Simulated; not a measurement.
CaC₂ (I4/mmm) from a database of computed structures, relaxed with r2SCAN, was run under altered settings. All numbers are computed, without spin polarisation but where a row says otherwise.

```yaml
crystal:
  lattice:
    - [-1.93325, 1.93325, 3.19643]
    - [1.93325, -1.93325, 3.19643]
    - [1.93325, 1.93325, -3.19643]
  atoms:
    - { symbol: Ca, position: [0.00000, 0.00000, 0.00000] }
    - { symbol: C, position: [0.59791, 0.59791, 0.00000] }
    - { symbol: C, position: [0.40209, 0.40209, 0.00000] }
```

The base run's other keys:
```yaml
kpoints:
  mp_grid: { grid: [4, 4, 4] }
hamiltonian:
  xc: hse06
scf:
  occupations: { method: fixed }
  n_extra_bands: 4
```

It takes 13 iterations with 943 plane waves at 420 eV and 13 k points, and leaves a mean stress of -0.09 GPa. The gap over this mesh is 2.609 eV. It ran on 4 threads of Arm Neoverse N1 (shared host).

Outcomes, with energy and stress as changes against the base:
```csv
setting,outcome,ΔF (meV/atom),Δ mean stress (GPa),gap on the mesh (eV),iterations,wall time
"PBE hybrid, exx coeff 0.35, omega 0.2078 1/Å",converged,–,-0.6,3.134,14,8.1 s
"PBE hybrid, exx coeff 0.75, omega 0.2078 1/Å",converged,–,-2.9,5.304,22,10 s
"PBE hybrid, exx coeff 0.1, omega 0.1 1/Å",converged,–,+0.8,1.982,11,7.5 s
basis.ecutwfc: 300,"converged, warned",+91,+0.3,2.602,15,4.9 s
```
A dash marks a value that wasn't obtained or can't be compared. Stress is positive in compression. The base took 7.9 s.

- PBE hybrid, exx coeff 0.35, omega 0.2078 1/Å. That is 35 % exact exchange, screened with ω = 0.2078 1/Å, against HSE06's 25 % screened at 0.208 1/Å. The mean stress moves by -0.6 GPa (single components by up to 1.5) and the gap on the mesh by +0.525 eV (to 3.134). Totals of different functionals aren't comparable.
- PBE hybrid, exx coeff 0.75, omega 0.2078 1/Å. That is 75 % exact exchange, screened with ω = 0.2078 1/Å, against HSE06's 25 % screened at 0.208 1/Å. The mean stress moves by -2.9 GPa (single components by up to 7.0) and the gap on the mesh by +2.695 eV (to 5.304). Totals of different functionals aren't comparable.
- PBE hybrid, exx coeff 0.1, omega 0.1 1/Å. That is 10 % exact exchange, screened with ω = 0.1 1/Å, against HSE06's 25 % screened at 0.208 1/Å. The mean stress moves by +0.8 GPa (single components by up to 2.2) and the gap on the mesh by -0.627 eV (to 1.982). Totals of different functionals aren't comparable. The program warns that on this mesh the truncation of the exchange isn't bounded, so part of the change can be an error of the mesh.
- basis.ecutwfc: 300. 565 plane waves in place of 943. The free energy moves by +91 meV an atom, the mean stress by +0.3 GPa (single components by up to 1.0) and the gap on the mesh by -0.007 eV (to 2.602). The basis is too small: these are errors of the cutoff. Warned: cutoff below recommended.

The program warns that its thresholds are loose for a hybrid's stress.

The meshes of the hybrids are coarse, so their gaps aren't converged to the digits shown.
